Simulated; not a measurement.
Band structure of LaAg

```xyz
2
Lattice="3.8080 0.0000 0.0000 0.0000 3.8080 0.0000 0.0000 0.0000 3.8183" Properties=species:S:1:pos:R:3 pbc="T T T"
La    1.9040    1.9040    1.9091
Ag    0.0000    0.0000    0.0000
```

Atom numbers follow the list: La1, Ag2.

Structure from Materials Project entry mp-1948 (possibly hypothetical), not relaxed further.

Spin–orbit coupling is left out, though it moves levels of the heavy atoms by tenths of an eV or more.

Level of theory: DFT, r2SCAN, all-electron LAPW, scalar-relativistic.

The runs use a Γ-centred 10×10×10 k mesh, Fermi–Dirac smearing of 0.05 eV, basis error target 1 meV/atom, no spin polarisation.

Points in fractions of the reciprocal vectors of this cell: Γ (0, 0, 0), X (0, 0.5, 0), M (0.5, 0.5, 0), Z (0, 0, 0.5), R (0, 0.5, 0.5), A (0.5, 0.5, 0.5). The path joins them by straight lines in the order Γ–X–M–Γ–Z–R–A–Z–X; legs that retrace an earlier one aren't tabulated. Energies are in eV from the Fermi level.

Is there a gap?

none: bands cross the Fermi level, a metal.

List the levels between -14 and 1.5 eV at the symmetry points.


Γ: -5.53 (×2), -5.42, -4.89 (×2), -4.89, 0.27, 0.28
X: -5.30, -4.92 (×2), -4.89, -4.84, -2.23, -1.97, 0.05, 1.37, 1.40
M: -5.47, -5.40, -5.18 (×2), -4.51, -2.74, 0.88 (×2), 1.03
Z: -5.30, -4.91 (×2), -4.90, -4.84, -2.24, -1.99, 0.04, 1.40 (×2)
R: -5.47, -5.40, -5.17 (×2), -4.51, -2.76, 0.87, 0.88, 1.00
A: -4.98 (×3), -4.50, -4.49, -1.81, -1.80 (×2), 0.18

The run behind this (2 atoms in its input) took 41 s of wall time on one thread (processor not recorded). The program was a development build.
